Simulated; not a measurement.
Energy, volume and coordination in NaH

Theory: DFT PBE, scalar-relativistic, plane waves, PAW. All cells share a 420 eV cutoff and Γ-centred k meshes spaced at most about 0.3 Å⁻¹ (2π included). No spin polarisation.

Temperature and zero-point effects are left out. Rows are sorted by volume; energies count from the lowest form computed. Coordination counts H atoms around Na (those within 1.25 times the shortest such distance or 1.15 times the sum of covalent radii). The table shows 6 of 12 forms computed.

```csv
row,form,source,atoms,coordination,V (Å³/atom),gap on mesh (eV),ΔE (meV/atom)
1,"rock salt type, Fm-3m",COD,2,Na 6,14.1,3.76,0
2,P6_3/mmc,invented,8,Na 6,14.2,3.53,23
3,R-3m,invented,6,Na 6,14.2,3.46,30
4,P6_3/mmc,invented,8,Na 6,14.3,2.90,64
5,"tungsten carbide type, P-6m2",invented,2,Na 6,14.3,2.31,83
6,Cmcm,invented,4,Na 5,15.9,3.05,?
```

The cell of row 6:

```cif
data_structure
_symmetry_space_group_name_H-M 'Cmcm'
_symmetry_Int_Tables_number 63
_cell_length_a 3.2613
_cell_length_b 11.5926
_cell_length_c 3.3539
_cell_angle_alpha 90.000
_cell_angle_beta 90.000
_cell_angle_gamma 90.000
_cell_volume 126.80
loop_
_atom_site_label
_atom_site_type_symbol
_atom_site_symmetry_multiplicity
_atom_site_Wyckoff_symbol
_atom_site_fract_x
_atom_site_fract_y
_atom_site_fract_z
_atom_site_occupancy
Na1 Na 4 c 0.50000 0.64479 0.75000 1
H1 H 4 c 0.50000 0.85611 0.75000 1
```

Question: How far above the lowest form does the open row lie?

Answer: 63 meV/atom, which puts it above row 3 and level, within the accuracy, with row 4. Counting H atoms around Na, row 6 has Na 5 and the lowest form (row 1) has Na 6. Shaken at random and relaxed again, this cell falls into a cell with the rock salt type, space group Fm-3m (No. 225), 63 meV/atom lower and the lowest form computed, so it is a saddle point or a shallow minimum. Checks: imaginary modes on a 2×2×2 q mesh (to 61i cm⁻¹).

The lowest form is a structure that the Crystallography Open Database (COD) lists.

Kohn–Sham gaps at this level usually fall short of measured ones. With hydrogen, zero-point motion can shift such differences by 10 meV/atom or more. Cells without such a test can be saddle points. Some types were kept out of the candidates beforehand, so the set may lack a known form.
